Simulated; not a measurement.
## Bands of LiPb

```
CELL_PARAMETERS angstrom
3.52200 0.00000 0.00000
0.00000 3.52200 0.00000
0.00000 0.00000 3.52200
ATOMIC_POSITIONS crystal
Li 0.50000 0.50000 0.50000
Pb 0.00000 0.00000 0.00000
```

Atoms are numbered in the order listed.

The cell is COD entry 1522614, as deposited and not checked against the literature; nothing was relaxed. It is an old determination, and later ones may differ.

Theory: DFT, PBE, all-electron LAPW, Dirac equation with spin-orbit coupling.

Sampling and basis: a Γ-centred 10×10×10 k mesh, Fermi–Dirac smearing of 0.03 eV, basis error target 0.5 meV/atom, no spin polarisation.

Points in fractions of the reciprocal vectors of this cell: Γ (0, 0, 0), X (0, 0.5, 0), M (0.5, 0.5, 0), R (0.5, 0.5, 0.5). The path joins them by straight lines in the order Γ–X–M–Γ–R–X–R–M; legs that retrace an earlier one aren't tabulated. Energies are in eV from the Fermi level.

(1) Is there a gap?

(2) List the levels between -8 and 2.5 eV at the symmetry points.

## Answers

(1) none: bands cross the Fermi level, a metal.

(2) 
Γ: 1.00 (×2)
X: -4.20 (×2)
M: -7.25 (×2), -3.38 (×2), -2.55 (×2), 2.18 (×2)
R: -5.64 (×2), -1.87 (×2), -0.17 (×4), 2.37 (×4)

Cost: the run behind this (2 atoms in its input) took 94 s of wall time on one thread (processor not recorded). The program was a development build.
